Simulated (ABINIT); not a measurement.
Wanted: the native input for an ABINIT 10.8.3 (patched build) run.

| Item | Value |
| --- | --- |
| Task | band structure |
| Functional | HCTH407 |
| Potentials or basis | JTH PAW PBE v2.0 |
| Cutoff | 544 eV |
| k mesh | 8 × 8 × 4 |
| Occupations | fermi-dirac, width 0.05 eV |
| Spin | no spin polarisation |
| Fine-grid cutoff | 1088.46 eV |
| Exchange and correlation inside the PAW spheres | full angular mesh (pawxcdev 0, this build's default; the released program takes 1) |

The system is GaP.

```
Ga P
1.0
     3.84172    0.00000    0.00000
    -1.92086    3.32703    0.00000
     0.00000    0.00000    6.33293
Ga P
2 2
Direct
  0.33333 0.66667 0.00005
  0.66667 0.33333 0.50005
  0.33333 0.66667 0.37395
  0.66667 0.33333 0.87395
```

Measurements of this composition are mostly on another form, of space group No. 216.

These files were run (other wordings do the same):

run.abi

```
# Datasets: ground state, then fixed potential
ndtset 2

# Pseudopotentials
pp_dirpath "./"
pseudos "Ga.GGA_PBE-JTH.xml, P.GGA_PBE-JTH.xml"

# Structure
acell 7.2597965397 7.2597965398 11.9675084254
rprim
     1.0000000000     0.0000000000     0.0000000000
    -0.5000000000     0.8660254038     0.0000000000
     0.0000000000     0.0000000000     1.0000000000
ntypat 2
znucl 31 15
natom 4
typat 1 1 2 2
xred
     0.3333333333     0.6666666667     0.0000544900
     0.6666666667     0.3333333333     0.5000544900
     0.3333333333     0.6666666667     0.3739455100
     0.6666666667     0.3333333333     0.8739455100

# Plane-wave basis
ecut 544.227725 eV
pawecutdg 40.0

# Exchange and correlation
ixc 27

# Bands and occupations
occopt 3
tsmear 0.05 eV

# SCF cycle
nstep 100

# Output
iomode 3
prtwf 0
prteig 0
prtebands 0
enunit 1
prtden1 1

# Dataset 1
kptopt1 1
ngkpt1 8 8 4
nshiftk1 1
shiftk1 0.0 0.0 0.0
nband1 22
tolvrs1 1.0e-9

# Dataset 2: bands along G-M-K-G-A-L-H-A
iscf2 -2
getden2 1
nband2 26
nbdbuf2 2
tolwfr2 1.0e-12
kptopt2 -7
ndivsm2 5
prteig2 1
kptbounds2
     0.0000000000     0.0000000000     0.0000000000
     0.5000000000     0.0000000000     0.0000000000
     0.3333333333     0.3333333333     0.0000000000
     0.0000000000     0.0000000000     0.0000000000
     0.0000000000     0.0000000000     0.5000000000
     0.5000000000     0.0000000000     0.5000000000
     0.3333333333     0.3333333333     0.5000000000
     0.0000000000     0.0000000000     0.5000000000
```

Potentials or basis: JTH PAW PBE v2.0.

Run with:

```console
$ abinit run.abi > log 2>&1
```

Results of the run:

* Pressure: 2.9 GPa
* Band gap on the k mesh: 1.68 eV, direct
* Band gap along the path: 1.68 eV, direct
* Valence electrons inside the program's atomic spheres: Ga 11.10; P 1.59

Caveat: the PAW data sets were made with another functional, which shifts forces and pressure a little.

Run time: 90 s on 1 thread of AMD EPYC 9R14 (Zen 4), with other jobs on the host, peak memory 0.17 GiB.
